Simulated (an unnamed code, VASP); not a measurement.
## CoO: VASP beside the unnamed code

INCAR

```
PREC = Accurate
ENCUT = 520
EDIFF = 1E-7
ISMEAR = 0
SIGMA = 0.05
LREAL = F
LASPH = T
NELM = 60
ALGO = Normal
ISIF = 2
LWAVE = F
LCHARG = F
GGA = PE
NBANDS = 14
```

The input KPOINTS:

```
Automatic mesh
0
Gamma
  14 14 14
```

POSCAR

```
CoO
1.0
    0.0000000000      2.1315000000      2.1315000000
    2.1315000000      0.0000000000      2.1315000000
    2.1315000000      2.1315000000      0.0000000000
Co O
1 1
Direct
    0.0000000000      0.0000000000      0.0000000000
    0.5000000000      0.5000000000      0.5000000000
```

Input for the unnamed code:

```yaml
crystal:
  lattice:
    - [0.0, 2.1315, 2.1315]
    - [2.1315, 0.0, 2.1315]
    - [2.1315, 2.1315, 0.0]
  atoms:
    - { symbol: Co, position: [0.0, 0.0, 0.0] }
    - { symbol: O, position: [0.5, 0.5, 0.5] }
basis:
  ecutwfc: 420
  ecutrho_ratio: 4
kpoints:
  mp_grid: { grid: [14, 14, 14] }
hamiltonian:
  xc: pbe
scf:
  occupations: { method: gaussian, width: 0.05 }
output:
  forces: true
  stress: true
  eigenvalues: true
```

Alike in both runs: task single point; functional PBE; k mesh 14 × 14 × 14; occupations gaussian, width 0.05 eV; no spin polarisation.

|  | VASP | unnamed code |
| --- | --- | --- |
| version | VASP 6.6.1 | unnamed code |
| potentials or method | VASP PAW PBE potentials, release 64 (Co, O) | scalar-relativistic, plane waves, PAW |
| plane-wave cutoff (eV) | 520 | 420 |
| valence electrons in the cell | 15 | 23 |

VASP gave:

- gap on the k mesh at the Fermi level (eV): none
- pressure (GPa): -20.0

Problem. Which values does the unnamed code return?

Solution. gap on the k mesh at the Fermi level (eV): none; pressure (GPa): -19.9.

A gap of «none» marks a metal or a gap that the smearing closes. The functional is the same, so the differences come from potentials, cutoffs and numerics. The two sets of potentials don't hold the same shells in valence.

Caveats: so large a pressure means that the cell lies far from this level's equilibrium, or that cutoff or potentials fall short (VASP); an odd number of electrons without spin polarisation forces a metal; a magnetic or distorted state may lie lower; the run has no spin polarisation; semilocal functionals often make such compounds metallic where correlation or magnetic order opens a gap, which also shifts bond lengths. Spin polarisation is off, so any magnetic state and its effect on volume and gap are missing.

Cost of the runs:

|  | VASP | unnamed code |
| --- | --- | --- |
| wall time | not given | 2 s |
| run on | 1 core | 1 thread |
| processor | Intel Xeon Platinum 8488C (Sapphire Rapids) | Intel Xeon Platinum 8259CL (Skylake/Cascade Lake) |
| launch command | `mpirun -np 1 vasp_std > vasp.out` | `dft run input.yaml --threads 1 --pin off --max-ram 2560MiB --backend cpu --events-out ev --progress --plain --runs-dir out` |

Each run was timed once on a shared host, so it is rough. A time includes anything else that the run computed. The unnamed code was a development build. These times show the scale of the cost.
